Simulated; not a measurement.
La, dhcp: geometry optimisation

These are results of DFT, r2SCAN, plane waves (500 eV) with PAW, scalar-relativistic, not measurements. (PAW data from PBE, frozen cores regenerated.)

k-point mesh 10×10×3, Fermi-Dirac smearing 0.05 eV, starting moments 1.00 ×4 μB. Cell and atoms relax.

Starting structure:

```cif
data_structure
_symmetry_space_group_name_H-M 'P 1'
_symmetry_Int_Tables_number 1
_cell_length_a 3.7700
_cell_length_b 3.7700
_cell_length_c 12.1590
_cell_angle_alpha 90.000
_cell_angle_beta 90.000
_cell_angle_gamma 120.000
_cell_volume 149.66
loop_
_atom_site_label
_atom_site_type_symbol
_atom_site_fract_x
_atom_site_fract_y
_atom_site_fract_z
_atom_site_occupancy
La1 La 0.00000 0.00000 0.00000 1
La2 La 0.00000 0.00000 0.50000 1
La3 La 0.33333 0.66667 0.75000 1
La4 La 0.66667 0.33333 0.25000 1
```

Problem. The pressure at the start is 0.0 GPa. By how much does the volume change?

Solution. From 37.42 to 37.42 Å³ per atom, 0.0 %. The final cell has a = 3.790 Å, c = 12.034 Å (c/a = 3.175).

Problem. How much energy does the relaxation gain?

Solution. 0.8 meV per atom.

Path of the relaxation (the plane waves are chosen anew near the end, which can shift the energy a little):

```
step  E − E(final) (meV/atom)  V (Å³/atom)  P (GPa)  max force (eV/Å)
   0                     0.76       37.416     0.03             0.000
   1                     0.14       37.444     0.00             0.000
   2                     0.00       37.423     0.01             0.000
   3                     0.00       37.423     0.01             0.000
```

Problem. Which magnetic state does it end in?

Solution. non-magnetic.

Time and hardware: the r2SCAN relaxation behind this (4 atoms in its input) took 54 s of wall time on 4 threads (processor not recorded). The program was a development build.
